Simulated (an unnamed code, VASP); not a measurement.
This is a calculation of AlAs for VASP 6.6.1.

File INCAR:

```
SYSTEM = AlAs
PREC = Accurate
ENCUT = 520
EDIFF = 1E-7
ISMEAR = -1
SIGMA = 0.05
LREAL = .False.
LASPH = .True.
NELM = 80
ALGO = Normal
ISIF = 2
LWAVE = .False.
LCHARG = .False.
GGA = PE
NBANDS = 16
```

KPOINTS

```
regular mesh
0
Gamma
  8 8 4
  0 0 0
```

POSCAR

```
AlAs
1.0
    3.9483010149      0.0000000000      0.0000000000
   -1.9741505075      3.4193289807      0.0000000000
    0.0000000000      0.0000000000      6.4889048454
As Al
2 2
Direct
    0.6666666667      0.3333333333      0.8753170000
    0.3333333333      0.6666666667      0.3753170000
    0.6666666667      0.3333333333      0.5006830000
    0.3333333333      0.6666666667      0.0006830000
```

Potentials or basis: VASP PAW PBE potentials, release 64 (As, Al).

Run with:

```console
$ cat potpaw_PBE.64/As/POTCAR potpaw_PBE.64/Al/POTCAR > POTCAR
$ mpirun -np 1 vasp_std > vasp.out
```

Question: Translate it to the unnamed code. Potentials there: unnamed-code PAW.

Answer: As run (the cutoff follows the program's own potentials):

File input.yaml:

```yaml
crystal:
  lattice:
    - [3.9483010149, 0.0, 0.0]
    - [-1.9741505075, 3.4193289807, 0.0]
    - [0.0, 0.0, 6.4889048454]
  atoms:
    - { symbol: As, position: [0.6666666667, 0.3333333333, 0.875317] }
    - { symbol: As, position: [0.3333333333, 0.6666666667, 0.375317] }
    - { symbol: Al, position: [0.6666666667, 0.3333333333, 0.500683] }
    - { symbol: Al, position: [0.3333333333, 0.6666666667, 0.000683] }
hamiltonian:
  xc: pbe
  pseudopotentials: { kind: paw }
kpoints:
  mp_grid: { grid: [8, 8, 4] }
scf:
  occupations: { method: fermi_dirac, width: 0.05 }
output:
  forces: true
  stress: true
  eigenvalues: true
```

Potentials or basis: unnamed-code PAW.

The run is started by

```sh
$ dft run input.yaml --threads 2 --pin off --max-ram 5120MiB --backend cpu --events-out ev --progress --plain --runs-dir out
```

Both were run:

|  | VASP | unnamed code | unnamed code less VASP |
| --- | --- | --- | --- |
| gap on the k mesh at the Fermi level (eV) | 1.71 | 1.73 | +0.013 |
| least direct gap on the mesh (eV) | 1.91 | 1.92 | +0.007 |
| pressure (GPa) | 5.7 | 5.5 | -0.22 |
| rms of the force components (eV/Å) | 0.011 | 0.011 | -0.0005 |

Atom by atom the forces differ by 0.000 eV/Å (rms over components). The two sets of potentials don't hold the same shells in valence.

A k mesh can miss the band edges.

Cost of the runs:

- unnamed code: 3.1 s of wall time on 2 threads of an Intel Xeon at 2.7 GHz, started by `dft run input.yaml --threads 2 --pin off --max-ram 5120MiB --backend cpu --events-out ev --progress --plain --runs-dir out`.

Each run was timed once on a host shared with other jobs, which can slow it. A run may also have computed things that aren't shown. The unnamed code was a development build. These times show the scale of the cost.
